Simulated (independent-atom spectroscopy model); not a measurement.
Simulated for a thin foil from relativistic binary-encounter-Bethe cross sections with tabulated yields, Coster-Kronig feeding and branching; no absorption or detector response. Only a fixed set of main lines is modelled (Kα, Kβ; from Sc Lℓ, Lη, Lα, Lβ1-4,6,15, Lγ1-3; from Gd Mα and Mβ, which are rough), and Siegbahn partners within 80 eV are merged at their weighted mean. Lines under 0.5 % are left out. Conditions: 200 keV beam, spectrum up to 10 keV.

Question: Every element of the compound shows at least one peak. Which elements are present, and in what ratio?

| energy (keV) | relative intensity |
| --- | --- |
| 1.041 | 100.0 |
| 3.188 | 1.9 |
| 3.437 | 0.63 |
| 3.604 | 50.2 |
| 3.844 | 21.9 |
| 3.915 | 8.4 |
| 4.101 | 6.3 |
| 4.349 | 2.8 |
| 4.600 | 1.7 |

In this model the signal per atom, relative to the largest, is 0.665 for the peak at 1.041, 1.00 for the peak at 3.604.

Answer: Na₃Sb. Assignments: 1.041 Na Kα1,2, 3.188 Sb Lℓ, 3.437 Sb Lη, 3.604 Sb Lα1,2, 3.844 Sb Lβ1, 3.915 Sb Lβ3,4, 4.101 Sb Lβ2,15, 4.349 Sb Lγ1, 4.600 Sb Lγ2,3. Intensity over signal per atom gives Na 100.0/0.665 ≈ 150, Sb 50.2/1.00 ≈ 50, in the ratio 3 : 1.
